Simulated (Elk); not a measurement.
Mg in Elk: convergence with nxlo

The system is Mg.

```
Mg
1.0
    -1.83599    1.83599    1.67940
     1.83599   -1.83599    1.67940
     1.83599    1.83599   -1.67940
Mg
1
Cartesian
  0.0000 0.0000 0.0000
```

This isn't the form of Mg at room conditions, which is hcp.

| Item | Value |
| --- | --- |
| Program | Elk 11.2.3 (patched build) |
| Task | convergence study |
| Functional | PBE |
| Potentials or basis | APW+lo |
| rgkmax | 8 |
| k mesh | 11 × 11 × 11 |
| Occupations | fermi-dirac, width 0.05 eV |
| Spin | no spin polarisation |

These are the settings of the first run; the series varies nxlo, with any setting tied to it.

Hardware: 4 threads of Intel(R) Xeon(R) Platinum 8488C (Sapphire Rapids), with other jobs on the host.

| nxlo | energy less the tightest run, at zero smearing (meV/atom) | SCF cycles | CPU time (s) | peak memory (GiB) |
| --- | --- | --- | --- | --- |
| 0 | 0.04 | 13 | 15 | 0.08 |
| 1 | 0.01 | 13 | 14 | 0.08 |
| 2 | 0.00 | 13 | 15 | 0.08 |
| 3 | 0.00 | 13 | 16 | 0.08 |

Against the tightest run, the energy stays within 1 meV/atom from 0 on. The tightest run that finished is the yardstick and may itself not be fully converged.
